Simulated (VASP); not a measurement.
SnS2 (Berndtite-2T):

```
Sn S
1.0
     3.63900    0.00000    0.00000
    -1.81950    3.15147    0.00000
     0.00000    0.00000    5.86800
Sn S
1 2
Cartesian
  0.0000 0.0000 0.0000
  1.8195 1.0505 4.4010
  0.0000 2.1010 1.4670
```

- Program: VASP 6.6.1
- Task: single point
- Functional: PBE
- Potentials or basis: VASP PAW PBE potentials, release 64 (Sn_d, S)
- Cutoff: 520 eV
- k mesh: 8 × 8 × 5
- Occupations: fermi-dirac, width 0.05 eV
- Spin: no spin polarisation

On this cell: pressure 4.2 GPa; largest force 0.241 eV/Å; band gap on the k mesh 1.48 eV, indirect (least direct gap 1.95 eV).

The same run follows on a disturbed copy (atoms moved at random, drawn with an rms of 0.05 Å):

```
Sn S
1.0
     3.63900    0.00000    0.00000
    -1.81950    3.15147    0.00000
     0.00000    0.00000    5.86800
Sn S
1 2
Direct
  0.99016 0.98852 0.00451
  0.66031 0.33255 0.74897
  0.33613 0.66775 0.24460
```

Problem. What does the disturbed cell give?

Solution. The energy moves by +11.2 meV/atom; pressure 4.9 GPa; largest force 0.886 eV/Å; band gap on the k mesh 1.47 eV, indirect (least direct gap 1.94 eV).

Forces in eV/Å, atoms in the order of the input:
```
Sn   0.092  0.268 -0.840
S    0.045 -0.102  0.007
S   -0.138 -0.165  0.833
```

Stress tensor (GPa, compression positive):
```
 5.01  0.12 -0.54
 0.12  4.77 -0.17
-0.54 -0.17  4.89
```

Caveats: spin-orbit coupling is left out, which moves the levels of the heavy elements; an odd mesh through Γ misses points on the zone boundary, where band edges often lie; this functional lacks dispersion, which binds the layers, so the pressure and a relaxed spacing across them are unreliable (some runs).

Of two timed runs behind this (PBE single point; inputs of 3 atoms), the shorter took 35 s of wall time and the longer 2.4 min, on one MPI rank of Intel Xeon Platinum 8488C (Sapphire Rapids). Launch command: `mpirun -np 1 vasp_std > vasp.out`. The hosts were shared with other jobs.
